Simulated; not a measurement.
LaMg: frozen-core PAW against all-electron methods

```
CELL_PARAMETERS angstrom
3.96500 0.00000 0.00000
0.00000 3.96500 0.00000
0.00000 0.00000 3.96500
ATOMIC_POSITIONS crystal
La 0.50000 0.50000 0.50000
Mg 0.00000 0.00000 0.00000
```

Atom numbers follow the list: La1, Mg2.

The cell is COD entry 9008820, as deposited and not checked against the literature; nothing was relaxed.

No spin–orbit coupling, which matters for the heavy atoms here.

Methods: DFT, PBE, PAW with the program's default frozen-core files, scalar-relativistic; DFT, PBE, all-electron PAW with datasets made for the crystal, scalar-relativistic; DFT, PBE, all-electron LAPW, scalar-relativistic.

For PAW: a Γ-centred 10×10×10 k mesh, Fermi–Dirac smearing of 0.08 eV, cutoff 420 eV, no spin polarisation. The crystal-made all-electron datasets (AE datasets) take a cutoff of 240 eV at this cell. LAPW targets a basis error of 0.25 meV/atom. The runs share mesh, smearing and spin set-up. Plane-wave (PAW) pressures include the program's estimate of the Pulay term.

Stress and pressure are positive in compression.

Levels count from the Fermi level.

```tsv
quantity	PAW	AE datasets	LAPW
pressure (GPa)	0.07	0.07	0.07
highest filled level at Γ (eV)	-0.555	-0.556	-0.556
lowest empty level at Γ (eV)	1.571	1.598	1.598
highest filled level at R (eV)	-1.528	-1.529	-1.529
lowest empty level at R (eV)	0.248	0.255	0.255
```

PAW's pressure differs from the LAPW value by about 0.01 GPa or less.

Time and hardware: 3 timed runs behind this (inputs of 2 atoms) took 13 to 16 s of wall time each, on one thread of AMD EPYC 7B13 (Zen 3). Launch command: `dft run input.yaml --threads 1 --pin off --max-ram 2048MiB --backend cpu --events-out ev --progress --plain --runs-dir out`. The hosts were shared, so the times are rough. The program was a development build.
